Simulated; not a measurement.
Crystal: SrFeO3.

```xyz
5
Lattice="3.8288 0.0000 0.0000 0.0000 3.8288 0.0000 0.0000 0.0000 3.8288" Properties=species:S:1:pos:R:3 pbc="T T T"
Sr    0.0000    0.0000    0.0000
Fe    1.9144    1.9144    1.9144
O     1.9144    1.9144    0.0000
O     1.9144    0.0000    1.9144
O     0.0000    1.9144    1.9144
```

The cell is a database's computed one.

Base run:

| Quantity | Value |
| --- | --- |
| Program | unnamed code |
| Functional | PBEsol |
| Potentials or basis | built-in PAW |
| Cutoff | 420 eV |
| Density cutoff | 1680 eV |
| k mesh | 5 × 5 × 5 |
| Occupations | fermi-dirac, width 0.05 eV |
| Spin | collinear spin, ferromagnetic start |
| Starting moments | [0.0, 3.0, 0.0, 0.0, 0.0] μB |
| Hubbard terms | Fe d U = 6 eV |

Its results: band gap on the k mesh none (metal or under the smearing width); pressure 4.2 GPa; net moment 4.10 μB per cell; site moments Sr +0.01; Fe +3.58; O +0.04 μB.

The run is repeated on the same cell with these changes: hubbard terms from Fe d U = 6 eV to Fe d U = 3 eV. What comes out?

Band gap on the k mesh none (metal or under the smearing width); pressure -0.1 GPa; net moment 3.99 μB per cell; site moments Sr +0.01; Fe +3.26; O +0.11 μB.

Caveats: the magnetic or orbital state may not be the lowest; a cell with one magnetic atom can't hold antiferromagnetic order, which such compounds often take; the PAW data sets come from PBE, with cores solved anew for the run's functional, which leaves a small shift of forces and pressure.

Not every run made on this cell is shown here.

Timing: of two timed runs behind this (PBEsol+U single point; inputs of 5 atoms), the shorter took 3.2 s of wall time and the longer 20 s, on 2 threads of Intel Xeon Platinum 8259CL (Skylake/Cascade Lake). Launch command: `dft run input.yaml --threads 2 --pin off --max-ram 5632MiB --backend cpu --events-out ev --progress --plain --runs-dir out`. The hosts were shared, so the times are rough. The program was a development build.
